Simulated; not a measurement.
**TaTe5Pt: relaxation and properties**

This session takes TaTe5Pt and sets out to relax cell and atoms and see whether it has a gap, which orbitals make up the states near it and how charge is shared.

Method: DFT PBE+D3(BJ), scalar-relativistic, plane waves, PAW.

## (1) The system as given

It takes space group Cmcm (No. 63, orthorhombic). Conventional cell: a = 3.772 Å, b = 14.084 Å, c = 15.548 Å, α = 90.00°, β = 90.00°, γ = 90.00°. Ta (site symmetry m2m) is surrounded by 8 Te at 2.85 to 2.95 Å. Te (site symmetry m2m) has 2 Ta at 2.85 Å as nearest neighbours. Te (site symmetry m) is surrounded by 2 Pt at 2.69 Å and 1 Ta at 2.95 Å. Te (site symmetry m) is surrounded by 1 Pt at 2.68 Å and 2 Ta at 2.88 Å. Pt (site symmetry 2/m) has 6 Te at 2.68 to 2.69 Å as nearest neighbours.

Structure file:

```xyz
14
Lattice="1.8862 -7.0419 0.0000 1.8862 7.0419 0.0000 0.0000 0.0000 15.5483" Properties=species:S:1:pos:R:3 pbc="T T T"
Ta    1.8862   -0.1067   11.6612
Ta    1.8862    0.1067    3.8871
Te    1.8862    4.7981   11.6612
Te    1.8862   -4.7981    3.8871
Te    1.8862    1.4532    1.2595
Te    1.8862   -1.4532   14.2888
Te    1.8862   -5.6589   13.2541
Te    1.8862    5.6589    2.2942
Te    1.8862    5.6589    5.4799
Te    1.8862   -5.6589   10.0684
Te    1.8862    1.4532    6.5147
Te    1.8862   -1.4532    9.0336
Pt    0.0000    0.0000    0.0000
Pt    0.0000    0.0000    7.7742
```

Source of the structure: the Materials Project (structure only).

## (2) A first look at the start

input.yaml

```yaml
crystal:
  lattice:
    - [1.88617882, -7.04185185, 0.0]
    - [1.88617882, 7.04185185, 0.0]
    - [0.0, 0.0, 15.54830766]
  atoms:
    - { symbol: Ta, position: [0.50757721, 0.49242279, 0.75] }
    - { symbol: Ta, position: [0.49242279, 0.50757721, 0.25] }
    - { symbol: Te, position: [0.15931461, 0.8406854, 0.75] }
    - { symbol: Te, position: [0.8406854, 0.15931461, 0.25] }
    - { symbol: Te, position: [0.39681811, 0.60318189, 0.08100439] }
    - { symbol: Te, position: [0.60318189, 0.39681811, 0.91899561] }
    - { symbol: Te, position: [0.9018014, 0.0981986, 0.85244416] }
    - { symbol: Te, position: [0.0981986, 0.9018014, 0.14755584] }
    - { symbol: Te, position: [0.0981986, 0.9018014, 0.35244416] }
    - { symbol: Te, position: [0.9018014, 0.0981986, 0.64755584] }
    - { symbol: Te, position: [0.39681811, 0.60318189, 0.41899561] }
    - { symbol: Te, position: [0.60318189, 0.39681811, 0.58100439] }
    - { symbol: Pt, position: [0.0, 0.0, 0.0] }
    - { symbol: Pt, position: [0.0, 0.0, 0.5] }
basis:
  ecutwfc: 420
kpoints:
  mp_grid: { grid: [6, 6, 2] }
hamiltonian:
  xc: pbe
  dispersion: d3bj
scf:
  occupations: { method: gaussian, width: 0.1 }
output:
  forces: true
  stress: true
  eigenvalues: true
```

Command:

```console
dft run input.yaml --threads 8 --pin off --max-ram 22528MiB --backend cpu --events-out ev --progress --plain --runs-dir out
```

Log (excerpt; [...] marks lines left out):

```text
Warning: RAYON_NUM_THREADS=8 ignored (pool sized by the plan → 8); use --threads N
[...]
Pseudopotentials: kind: paw
Pseudopotential: Ta, paw, valence charge 13, recommended cutoff 420 eV (normal), Ta.paw
Pseudopotential: Te, paw, valence charge 16, recommended cutoff 420 eV (normal), Te.paw
Pseudopotential: Pt, paw, valence charge 18, recommended cutoff 420 eV (normal), Pt.paw
Functional definition: PBE
[...]
Crystal: 14 atoms, lattice volume = 413.031 Å³
Basis set: ecut = 420 eV, 8079 PW (Γ), exchange–correlation on 100×100×216 points (8 copies of the dense FFT grid, shifted against one another)
Bands: 134, of which v1, the nominal top of the filled ones, is band 111 counted from 1 (110 counted from 0)
[...]
Entropy (-TS):   -0.027002 eV (-1.929 meV/atom)
Fermi energy:    10.347962 eV
[...]
--- Forces (eV/Å), atoms counted from 1 ---
  atom   1  Ta     0.00000000    -0.06486216     0.00000000
  atom   2  Ta    -0.00000000     0.06486216    -0.00000000
  atom   3  Te    -0.00000000    -0.11602291    -0.00000000
  atom   4  Te     0.00000000     0.11602291     0.00000000
  atom   5  Te    -0.00000000     0.07121748     0.18579980
  atom   6  Te     0.00000000    -0.07121748    -0.18579980
  atom   7  Te    -0.00000000     0.09605967    -0.01600457
  atom   8  Te     0.00000000    -0.09605967     0.01600457
[...]
--- Stress (GPa, compression-positive) ---
       -1.783794      -0.000000       0.000000
       -0.000000      -1.675902      -0.000000
        0.000000      -0.000000      -0.822659
  P = ⅓ Tr σ = -1.4275 GPa (-14.275 kbar)
--- Band table (eV; the first three rows and the last of 26) ---
[...]
```

It took 17 s on 8 threads of Arm Neoverse V1, shared host; peak memory 2.9 GiB.

The probe gives pressure -1.4 GPa, largest force 0.20 eV/Å, gap on this mesh none (metal). By this gap the next run takes a mesh of 10×10×4.

## (3) Full relaxation

Edit input.yaml of step 2 so:

```diff
@@ -23,3 +23,3 @@
 kpoints:
-  mp_grid: { grid: [6, 6, 2] }
+  mp_grid: { grid: [10, 10, 4] }
 hamiltonian:
@@ -33 +33,6 @@
   eigenvalues: true
+relax:
+  adjacent_minimum: "off"
+  f_tol: 0.005
+  max_steps: 80
+  cell: { stress_tol: 0.05 }
```

Command:

```console
dft run input.yaml --threads 8 --pin off --max-ram 22528MiB --backend cpu --events-out ev --progress --plain --runs-dir out
```

Log:

```text
Warning: RAYON_NUM_THREADS=8 ignored (pool sized by the plan → 8); use --threads N
Engine: dft, aarch64-unknown-linux-gnu
Pseudopotentials: kind: paw
Pseudopotential: Ta, paw, valence charge 13, recommended cutoff 420 eV (normal), Ta.paw
Pseudopotential: Te, paw, valence charge 16, recommended cutoff 420 eV (normal), Te.paw
Pseudopotential: Pt, paw, valence charge 18, recommended cutoff 420 eV (normal), Pt.paw
Functional definition: PBE
  parameter kappa = 0.804
  parameter beta = 0.06672455060314922
  exchange = pbe_x(kappa = kappa, mu = beta*pi^2/3)
  correlation = pbe_c(beta = beta)
Crystal: 14 atoms, lattice volume = 413.031 Å³
Basis set: ecut = 420 eV, 8079 PW (Γ), exchange–correlation on 100×100×216 points (8 copies of the dense FFT grid, shifted against one another)
Bands: 134, of which v1, the nominal top of the filled ones, is band 111 counted from 1 (110 counted from 0)
Symmetry: 8 space group operations
Space group: Cmcm (ITA 63), of the structure as read, at distance tolerance 7.4e-5 Å
k-points: 93 of 400
Non-local potential: Ta, projectors of the file, l = 0: 3, l = 1: 2, l = 2: 2, l = 3: 1
Non-local potential: Te, projectors of the file, l = 0: 2, l = 1: 2, l = 2: 2, l = 3: 2
Non-local potential: Pt, projectors of the file, l = 0: 3, l = 1: 2, l = 2: 2, l = 3: 1
PAW form: soft (Blöchl's): semilocal exchange-correlation on the pseudo side does not see the compensation charge
PAW one-centre angular grid: Ta, 590 points (default); XC on 64 Gauss nodes
PAW one-centre angular grid: Te, 590 points (default); XC on 64 Gauss nodes
PAW one-centre angular grid: Pt, 590 points (default); XC on 64 Gauss nodes
Initial density: superposition of atomic densities (neutral atoms: chi_scale 0, normalization atom), corrected by the library's trained network
Initial wavefunctions: pseudopotential atomic-orbital guess
Functional: x = pbe(κ = 0.804, μ = 0.2195149727645171), c = pbe(β = 0.06672455060314922)
SCF iter   1: F=—  HF=-114721.585276 eV  |F-HF|=—  |Δ(HF+E_count)|=         —  Δρ=3.45e-3  dr2=1.35e-1  ethr=1.77e-3  ⟨swp⟩=6.2  Hψ=47414  notcnv=0  defer=256
preconditioner: auto → LDOS  [metal: Δε(μ)=0.018 eV  Ē_g=8.059 eV  σ=0.100 eV  W_gap=0.10  n_scr=116 (ndim 8)  ℏωp=17.3 eV  f_vac=0.102  D(μ)=2.83/eV (n_scr^D=10)  β→1.0]
SCF iter   2: F=—  HF=-114721.743995 eV  |F-HF|=—  |Δ(HF+E_count)|=   1.59e-1  Δρ=7.79e-3  dr2=1.30e0  ethr=6.07e-5  ⟨swp⟩=2.7  Hψ=23941  notcnv=0  defer=1445
SCF iter   3: F=—  HF=-114721.592807 eV  |F-HF|=—  |Δ(HF+E_count)|=   1.51e-1  Δρ=1.06e-3  dr2=1.42e-2  ethr=6.07e-5  ⟨swp⟩=3.0  Hψ=23024  notcnv=0  defer=1445
SCF iter   4: F=—  HF=-114721.591076 eV  |F-HF|=—  |Δ(HF+E_count)|=   1.73e-3  Δρ=4.34e-4  dr2=1.45e-3  ethr=6.40e-6  ⟨swp⟩=2.1  Hψ=16149  notcnv=0  defer=1183
SCF iter   5: F=—  HF=-114721.590672 eV  |F-HF|=—  |Δ(HF+E_count)|=   4.04e-4  Δρ=5.22e-5  dr2=1.71e-5  ethr=6.55e-7  ⟨swp⟩=2.0  Hψ=18459  notcnv=0  defer=1183
SCF iter   6: F=—  HF=-114721.590636 eV  |F-HF|=—  |Δ(HF+E_count)|=   3.62e-5  Δρ=2.33e-5  dr2=2.82e-6  ethr=7.71e-9  ⟨swp⟩=2.0  Hψ=19708  notcnv=0  defer=962
SCF iter   7: F=—  HF=-114721.590636 eV  |F-HF|=—  |Δ(HF+E_count)|=   5.41e-8  Δρ=7.97e-6  dr2=2.72e-7  ethr=1.27e-9  ⟨swp⟩=2.0  Hψ=20952  notcnv=0  defer=962
SCF iter   8: F=-114721.590636 eV  HF=-114721.590636 eV  |F-HF|=1.92e-9  |Δ(HF+E_count)|=   7.85e-8  Δρ=2.50e-6  dr2=2.74e-8  ethr=4.50e-11  ⟨swp⟩=11.5  Hψ=60046  notcnv=0
SCF 1 converged in 8 iterations: F = -114721.590636 eV  dr2 = 2.74e-8
relax step   1: F+E_penalty+E_count = -114721.59063602 eV  Δ(F+E_penalty+E_count) = +0.000e0 eV  max|allowed force component| = 1.837e-1 eV/Å  Δτ_max = 0.0000 Å  P = -1.433 GPa  Ω = 413.031 Å³  (8 SCF iters, dr2 threshold 1.00e-7 eV, accepted)
[... from here on, the SCF cycles and remarks between the steps are left out ...]
relax step   2: F+E_penalty+E_count = -114721.79834531 eV  Δ(F+E_penalty+E_count) = -2.077e-1 eV  max|allowed force component| = 2.492e-1 eV/Å  Δτ_max = 0.1881 Å  P = +0.878 GPa  Ω = 375.820 Å³  energy of the carried Pulay correction = +7.820e-3 eV  (7 SCF iters, dr2 threshold 1.40e-6 eV, accepted)
relax step   3: F+E_penalty+E_count = -114721.90263081 eV  Δ(F+E_penalty+E_count) = -1.043e-1 eV  max|allowed force component| = 1.044e-1 eV/Å  Δτ_max = 0.0259 Å  P = -0.048 GPa  Ω = 379.922 Å³  energy of the carried Pulay correction = +6.921e-3 eV  (6 SCF iters, dr2 threshold 1.40e-6 eV, accepted)
relax step   4: F+E_penalty+E_count = -114721.92217722 eV  Δ(F+E_penalty+E_count) = -1.955e-2 eV  max|allowed force component| = 4.396e-2 eV/Å  Δτ_max = 0.0562 Å  P = +0.083 GPa  Ω = 375.510 Å³  energy of the carried Pulay correction = +7.888e-3 eV  (6 SCF iters, dr2 threshold 1.12e-6 eV, accepted)
relax step   5: F+E_penalty+E_count = -114721.92444097 eV  Δ(F+E_penalty+E_count) = -2.264e-3 eV  max|allowed force component| = 2.447e-2 eV/Å  Δτ_max = 0.0179 Å  P = -0.010 GPa  Ω = 377.502 Å³  energy of the carried Pulay correction = +7.450e-3 eV  (6 SCF iters, dr2 threshold 1.29e-7 eV, accepted)
relax step   6: F+E_penalty+E_count = -114721.92444676 eV  Δ(F+E_penalty+E_count) = -5.789e-6 eV  max|allowed force component| = 6.119e-2 eV/Å  Δτ_max = 0.0337 Å  P = -0.078 GPa  Ω = 376.309 Å³  energy of the carried Pulay correction = +7.712e-3 eV  (7 SCF iters, dr2 threshold 3.74e-8 eV, rejected (line search))
relax step   7: F+E_penalty+E_count = -114721.92591914 eV  Δ(F+E_penalty+E_count) = -1.478e-3 eV  max|allowed force component| = 6.365e-3 eV/Å  Δτ_max = 0.0169 Å  P = -0.002 GPa  Ω = 376.720 Å³  energy of the carried Pulay correction = +7.622e-3 eV  (9 SCF iters, accepted)
relax step   8: F+E_penalty+E_count = -114721.92598887 eV  Δ(F+E_penalty+E_count) = -6.973e-5 eV  max|allowed force component| = 3.930e-3 eV/Å  Δτ_max = 0.0054 Å  P = -0.005 GPa  Ω = 376.567 Å³  energy of the carried Pulay correction = +7.655e-3 eV  (7 SCF iters, dr2 threshold 2.53e-9 eV, accepted)
relax step   9: F+E_penalty+E_count = -114721.91941340 eV  Δ(F+E_penalty+E_count) = +6.575e-3 eV  max|allowed force component| = 3.722e-3 eV/Å  Δτ_max = 0.0000 Å  P = -0.010 GPa  Ω = 376.567 Å³  stress off target by 2.34e-2 GPa  SCF on the basis re-selected at this cell (its energy is not comparable with the rows above)  (7 SCF iters)
basis re-selected at this cell: Δ(F+E_penalty+E_count) = +6.575e-3 eV, ΔP = -0.005 GPa vs the last step (what re-selecting the basis moved, of the pressure what is left beyond the Pulay correction that the steps carried, after the strain that the cell walked since its last selection, with what the two solves' SCF thresholds leave and, on support functions, any second-order correction that the steps lacked; it is no measure of the basis error at this ecutwfc). The dense FFT grid was sized anew with the basis: this SCF ran on 48×48×108 points, the steps before it on 50×50×108, so part of this shift can come from that change (see relax.cell in the input reference). This SCF's stress stands 2.34e-2 GPa from its target on what of the cell is left free (relax.cell.stress_tol is 5.00e-2 GPa) and its largest allowed force component is 3.72e-3 eV/Å (relax.f_tol is 5.00e-3 eV/Å): within both
SCF converged after 7 iterations
Free energy (F): -114721.919413 eV
Harris-Foulkes:  -114721.919413 eV  (|F-HF|=0.00e0)
Internal energy: -114721.906232 eV  (E = F + TS)
E sigma→0 (E₀):  -114721.912823 eV
Entropy (-TS):   -0.013181 eV (-0.942 meV/atom)
Fermi energy:    11.879566 eV
--- Per-component energies (eV) ---
  E_band       = -3239.861674
  E_kinetic    = 3823.632825
  E_local      = -19846.134579  (includes V_loc(G=0)·N_el)
  E_nonlocal   = -2674.541441
  E_hartree    = 11063.469762
  E_xc         = -2208.918612
  E_vxc        = -2062.832102  (∫ρ·V_xc dr)
  E_paw        = -82327.127424  (= ΣΔE_a)
  E_vpaw       = -4606.924702  (= ΣTr[D̂ρ^β])
  E_aug_tail   = -0.001095  (compensation charges beyond the density's cutoff)
  E_ewald      = -22545.148170
  E_disp       = -7.137497  (pairwise vdW)
  E_smearing   = -0.013181  (= −TS)
  E_closure    = -0.000000  (closes the sum)
  Σ components = -114721.919413   (vs F -114721.919413, Δ=0.00e0)
--- Forces (eV/Å), atoms counted from 1 ---
  atom   1  Ta     0.00000000    -0.00372249     0.00000000
  atom   2  Ta    -0.00000000     0.00372249    -0.00000000
  atom   3  Te    -0.00000000     0.00366169    -0.00000000
  atom   4  Te     0.00000000    -0.00366169     0.00000000
  atom   5  Te    -0.00000000    -0.00035749     0.00179806
  atom   6  Te     0.00000000     0.00035749    -0.00179806
  atom   7  Te    -0.00000000    -0.00000949    -0.00109212
  atom   8  Te     0.00000000     0.00000949     0.00109212
  atom   9  Te     0.00000000     0.00000949    -0.00109212
  atom  10  Te    -0.00000000    -0.00000949     0.00109212
  atom  11  Te    -0.00000000    -0.00035749    -0.00179806
  atom  12  Te     0.00000000     0.00035749     0.00179806
  atom  13  Pt     0.00000000     0.00000000     0.00000000
  atom  14  Pt     0.00000000     0.00000000    -0.00000000
  max |Σ_I F_I| component: 8.67e-19 eV/Å
--- Stress (GPa, compression-positive) ---
        0.001745      -0.000000      -0.000000
       -0.000000      -0.023426      -0.000000
       -0.000000      -0.000000      -0.006900
  P = ⅓ Tr σ = -0.0095 GPa (-0.095 kbar)
--- Band table (eV; the first three rows and the last of 93) ---
  k-point 0: bands = ["-86.8640", "-86.8640", "-56.4718", "-56.4718", "-41.1843", "-41.1843", "-41.0828", "-41.0828", "-41.0619", "-41.0619", "-25.3410", "-25.3409", "-25.3404", "-25.3398", "-25.3389", "-25.3389", "-25.3374", "-25.3367", "-25.2561", "-25.2550", "-25.2545", "-25.2536", "-25.2523", "-25.2522", "-25.2518", "-25.2517", "-25.2286", "-25.2279", "-25.2275", "-25.2267", "-25.1141", "-25.1111", "-25.0954", "-25.0924", "-25.0795", "-25.0792", "-25.0773", "-25.0772", "-25.0670", "-25.0669", "-25.0537", "-25.0536", "-25.0182", "-25.0182", "-25.0158", "-25.0157", "-25.0077", "-25.0076", "-25.0048", "-25.0048", "-25.0040", "-25.0040", "-25.0004", "-25.0004", "-24.9669", "-24.9669", "-24.9647", "-24.9647", "-24.9417", "-24.9417", "-23.0049", "-23.0049", "-22.9765", "-22.9765", "-22.8921", "-22.8920", "-1.6635", "-1.2873", "-0.8911", "0.0095", "0.3081", "0.3197", "0.6969", "1.0318", "1.0333", "1.3084", "5.7482", "5.7600", "6.0181", "6.2247", "6.7159", "6.7590", "6.9577", "7.2302", "7.2372", "7.4544", "7.6300", "7.9760", "8.1723", "8.1912", "8.5012", "8.5338", "8.6300", "9.5299", "9.6278", "9.6816", "9.7906", "9.8379", "9.8738", "10.0786", "10.2947", "10.5053", "10.5111", "10.7373", "10.9260", "11.5013", "11.5381", "11.6692", "12.0589", "12.0938", "12.1647", "12.7165", "12.8445", "13.0218", "13.1771", "13.3739", "13.7328", "13.7752", "13.9370", "14.1352", "14.3711", "14.5686", "14.7345", "14.9615", "15.0657", "15.1728", "16.2107", "16.3763", "16.4298", "16.7089", "16.8497", "17.1345", "17.6262", "18.0086"]
[... 3 lines left out ...]
--- Relaxed structure (8 steps of the walk, 7 accepted, 1 SCFs on fresh bases) ---
  F+E_penalty+E_count = -114721.91941340 eV   max|allowed force component| = 3.722e-3 eV/Å   (the final SCF, on the basis selected at the relaxed cell)
  cell:  # Å, volume = 376.5667 Å³
    - [1.8521858582034358, -6.526488889205339, 1.5391911362646511e-33]
    - [1.8521858582034358, 6.526488889205339, -1.3745640701705062e-33]
    - [6.785358307472134e-34, -3.216764805665476e-33, 15.5757056091088]
  atoms:
    - { symbol: Ta, position: [0.5141751298740654, 0.4858248701259346, 0.7500000000000002] }
    - { symbol: Ta, position: [0.4858248701259346, 0.5141751298740654, 0.25000000000000006] }
    - { symbol: Te, position: [0.17733356892508462, 0.8226664310749152, 0.7500000000000002] }
    - { symbol: Te, position: [0.8226664310749152, 0.17733356892508462, 0.25000000000000006] }
    - { symbol: Te, position: [0.38538123254456425, 0.6146187674554358, 0.08141645032523566] }
    - { symbol: Te, position: [0.6146187674554358, 0.38538123254456425, 0.9185835496747645] }
    - { symbol: Te, position: [0.8981440099048513, 0.10185599009514867, 0.8513275978369412] }
    - { symbol: Te, position: [0.10185599009514867, 0.8981440099048513, 0.1486724021630589] }
    - { symbol: Te, position: [0.10185599009514867, 0.8981440099048513, 0.35132759783694106] }
    - { symbol: Te, position: [0.8981440099048513, 0.10185599009514867, 0.648672402163059] }
    - { symbol: Te, position: [0.38538123254456425, 0.6146187674554358, 0.41858354967476435] }
    - { symbol: Te, position: [0.6146187674554358, 0.38538123254456425, 0.5814164503252358] }
    - { symbol: Pt, position: [-2.6737910929568556e-17, -2.6790699097660717e-17, -2.7892480550143855e-20] }
    - { symbol: Pt, position: [-2.6737910929568556e-17, -2.6790699097660717e-17, 0.5000000000000001] }
```

Run time: 8.4 min. Hardware: 8 threads of Arm Neoverse V1, shared host; peak memory 4.6 GiB.

Step by step:

```
step  E - E(step 1) (eV/cell)  largest force component (eV/Å)  pressure (GPa)  volume (Å³)
   1                   0.0000                          0.1837           -1.43       413.03
   2                  -0.2077                          0.2492            0.88       375.82
   3                  -0.3120                          0.1044           -0.05       379.92
   4                  -0.3315                          0.0440            0.08       375.51
   5                  -0.3338                          0.0245           -0.01       377.50
   6                  -0.3338                          0.0612           -0.08       376.31
   7                  -0.3353                          0.0064            0.00       376.72
   8                  -0.3354                          0.0039            0.00       376.57
   9                  -0.3288                          0.0037           -0.01       376.57
```

Step 1 is the start. Step 9 repeats the geometry before it on a plane-wave basis chosen anew for that cell, so its energy need not be comparable with the rows above. Step 6 was tried and not accepted.

Lengths and angles in the start's conventional setting:

|  | before | after | change |
| --- | --- | --- | --- |
| a (Å) | 3.772 | 3.704 | -1.8 % |
| b (Å) | 14.084 | 13.053 | -7.3 % |
| c (Å) | 15.548 | 15.576 | +0.2 % |
| volume (Å³/atom) | 29.50 | 26.90 | -8.8 % |
| shortest distance (Å) | 2.679 | 2.670 | -0.3 % |
| space group (0.01 Å) | Cmcm | Cmcm | same |

The run keeps the 8 symmetry operations of the start, so it could not have lowered the symmetry.

(Continued in part 2 of 3.)
